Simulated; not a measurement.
All numbers below come from an electronic-structure code, DFT PBE, scalar-relativistic, plane waves, PAW. All cells share a 420 eV cutoff and Γ-centred k meshes spaced at most 0.3 Å⁻¹ (0.19 for metals, 2π included).

Temperature and zero-point effects are left out. The comparison covers the computed candidates alone. The k mesh leaves about 4 meV/atom of noise in metals. No dispersion correction is applied, so the spacing between layers, chains or molecules is poorly fixed, and with it the volume and density (NbH2 R3m). No run is spin-polarised.

(1) Which of these relaxed structures of NbH2 is the lowest in energy?
A.

```cif
data_structure
_symmetry_space_group_name_H-M 'Imma'
_symmetry_Int_Tables_number 74
_cell_length_a 2.7499
_cell_length_b 5.0071
_cell_length_c 7.9076
_cell_angle_alpha 90.000
_cell_angle_beta 90.000
_cell_angle_gamma 90.000
_cell_volume 108.88
loop_
_atom_site_label
_atom_site_type_symbol
_atom_site_symmetry_multiplicity
_atom_site_Wyckoff_symbol
_atom_site_fract_x
_atom_site_fract_y
_atom_site_fract_z
_atom_site_occupancy
Nb1 Nb 4 e 0.50000 0.75000 0.92565 1
H1 H 8 h 0.50000 0.02588 0.62974 1
```

B.

```cif
data_structure
_symmetry_space_group_name_H-M 'R3m:H'
_symmetry_Int_Tables_number 160
_cell_length_a 2.8641
_cell_length_b 2.8641
_cell_length_c 16.0229
_cell_angle_alpha 90.000
_cell_angle_beta 90.000
_cell_angle_gamma 120.000
_cell_volume 113.83
loop_
_atom_site_label
_atom_site_type_symbol
_atom_site_symmetry_multiplicity
_atom_site_Wyckoff_symbol
_atom_site_fract_x
_atom_site_fract_y
_atom_site_fract_z
_atom_site_occupancy
Nb1 Nb 3 a 0.66667 0.33333 0.33330 1
H1 H 3 a 0.66667 0.33333 0.07483 1
H2 H 3 a 0.33333 0.66667 0.25850 1
```

C.

```cif
data_structure
_symmetry_space_group_name_H-M 'Fm-3m'
_symmetry_Int_Tables_number 225
_cell_length_a 4.5600
_cell_length_b 4.5600
_cell_length_c 4.5600
_cell_angle_alpha 90.000
_cell_angle_beta 90.000
_cell_angle_gamma 90.000
_cell_volume 94.82
loop_
_atom_site_label
_atom_site_type_symbol
_atom_site_symmetry_multiplicity
_atom_site_Wyckoff_symbol
_atom_site_fract_x
_atom_site_fract_y
_atom_site_fract_z
_atom_site_occupancy
Nb1 Nb 4 a 0.00000 0.00000 0.00000 1
H1 H 8 c 0.25000 0.75000 0.75000 1
```

## Answers

(1) C. The Fm-3m (No. 225) one; the nearest of the others lies 407 meV/atom higher.

Wall-clock times, where recorded: PBE relaxation (2 atoms), 9.1 s on one thread; PBE cell relaxation (7 runs), 3.1 s to 6.5 min each on 1 to 4 threads. They ran on AMD EPYC 7R43 (Zen 3) or Arm Neoverse V1 (where recorded). Launch command of the longest: `dft run input.yaml --threads 1 --pin off --max-ram 2560MiB --backend cpu --events-out ev --progress --plain --runs-dir out`. This isn't a like-for-like benchmark. Some hosts were shared, so the times are rough. The program was a development build.
